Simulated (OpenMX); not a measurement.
YN in OpenMX: the effect of dispersion

The system is YN.

```
CELL_PARAMETERS angstrom
3.74483 0.00000 0.00000
1.87241 3.24312 0.00000
1.87241 1.08104 3.05764
ATOMIC_POSITIONS crystal
Y 0.00000 0.00000 0.00000
N 0.25000 0.25000 0.25000
```

The cell comes from a database or a generator and needn't be the stable form of this composition.

Alike in all runs:

```yaml
Program: OpenMX 3.8.5
Task: single point
Functional: PBE
Potentials_or_basis: OpenMX 2013 PBE set, Y8.0-s3p2d2, N6.0-s2p2d1, grid cutoff 400 Ry
k_mesh: 7 × 7 × 7
Occupations: fermi-dirac, width 0.05 eV
Spin: no spin polarisation
```

```csv
dispersion,pressure (GPa)
none,?
D3,-2.2
D3(BJ),-2.6
D4,-2.8
```

Problem. What does the run with dispersion none give?

Solution. Pressure -0.3 GPa.

Caveats: the basis of atomic orbitals isn't converged, which shifts pressures, moduli and gaps.

Timing: 4 timed runs behind this (inputs of 2 atoms) took 59 to 60 s of wall time each, on one thread of Arm Neoverse V2. Of these: PBE+D3(BJ) single point, 59 s; PBE+D3 single point, 60 s. This isn't a like-for-like benchmark. The hosts were shared, so the times are rough.
